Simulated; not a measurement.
Crystal: HgTe.

```
CELL_PARAMETERS angstrom
0.00000 3.18000 3.18000
3.18000 0.00000 3.18000
3.18000 3.18000 0.00000
ATOMIC_POSITIONS crystal
Hg 0.00000 0.00000 0.00000
Te 0.50000 0.50000 0.50000
```

Measurements of this composition are mostly on another form, of space group No. 216.

* Program: an electronic-structure code
* Task: relaxation of cell and atoms
* Functional: RPBE
* Dispersion: D4
* Potentials or basis: built-in PAW
* Cutoff: 420 eV (not typed: the program's choice for these potentials)
* k mesh: 7 × 7 × 7
* Occupations: fermi-dirac, width 0.05 eV
* Spin: no spin polarisation

At the start: volume 32.16 Å³/atom.

Question: Where does the relaxation end?

Answer: It ends after 5 steps and the volume is 27.10 Å³/atom (-15.7 %); space group Fm-3m (No. 225, to 0.05 Å).

Step by step:
| step | energy change (eV) | largest force (eV/Å) | volume (Å³) |
| --- | --- | --- | --- |
| 1 | 0.0000 | 0.0000 | 64.31 |
| 2 | -0.2357 | 0.0000 | 55.36 |
| 3 | -0.2395 | 0.0000 | 53.59 |
| 4 | -0.2405 | 0.0000 | 54.19 |
| 5 | -0.2385 | 0.0000 | 54.19 |

Final structure:
```yaml
crystal:
  lattice:
    - [0.00000, 3.00353, 3.00353]
    - [3.00353, 0.00000, 3.00353]
    - [3.00353, 3.00353, 0.00000]
  atoms:
    - { symbol: Hg, position: [0.00000, 0.00000, 0.00000] }
    - { symbol: Te, position: [0.50000, 0.50000, 0.50000] }
```

Caveat: the volume moved by over 15 %; the plane-wave basis is chosen anew once the cell has moved, so the energies of steps on either side of that aren't comparable; the volume moved by -16 % from the deposited cell, more than functionals usually miss; pairwise dispersion overbinds metals, which lowers pressure and volume; the PAW data sets come from PBE, with cores solved anew for the run's functional, which leaves a small shift of forces and pressure.

Run time: the RPBE+D4 cell relaxation behind this (2 atoms in its input) took 4.3 s (wall time) on 2 threads of Arm Neoverse V2, with a peak memory of 0.34 GiB. Launch command: `dft run input.yaml --threads 2 --pin off --max-ram 5632MiB --backend cpu --events-out ev --progress --plain --runs-dir out`. The host was shared, so the time is rough. The program was a development build.
